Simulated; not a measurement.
# YC2: zone-centre modes under pressure

YC2, I4/mmm, a = 3.624 Å, c = 6.153 Å. The structure is a COD entry; whether it is the stable form wasn't checked. The program: PBEsol, PAW, 420 eV, Γ-centred 16×16×16 mesh on 3 atoms, Fermi-Dirac smearing 0.15 eV; no spin polarisation. Cell and atoms are relaxed at each pressure with the symmetry kept; optical modes at Γ by linear response, in cm⁻¹, matched by rank (the highest 3 distinct ones).

| P (GPa) | V (Å³/atom) | ω1 | ω2 | ω3 |
| --- | --- | --- | --- | --- |
| 0 | 13.470 | 398.1 | 449.6 | 1644.8 |
| 3 | 13.149 | 411.9 | 461.1 | 1651.8 |
| 10 | 12.531 | ? | ? | ? |

Q: Get each mode's Grüneisen parameter γ = −d ln ω/d ln V from the other rows and predict the missing frequencies.

A: ln(V/V0) = 0.0000, -0.0241, -0.0723; a line through ln(ω/ω0) of the 2 known rows gives ω1: γ = 1.414, predicted 441.0, computed 440.8; ω2: γ = 1.048, predicted 485.0, computed 484.6; ω3: γ = 0.176, predicted 1665.9, computed 1667.2. The worst miss is 0.1 %, or 6 % of the shift under pressure, so a constant γ serves at that level. In a metal these frequencies hang on the mesh and smearing.

Run times: 3 timed runs behind this (PBEsol phonon) took 2.4 to 2.9 min of wall time each, on one thread of Arm Neoverse V1 or Arm Neoverse V2. Launch command: `dft run input.yaml --threads 1 --pin off --max-ram 3072MiB --backend cpu --events-out ev --progress --plain --runs-dir out`. The hosts were shared, and the program was a development build.
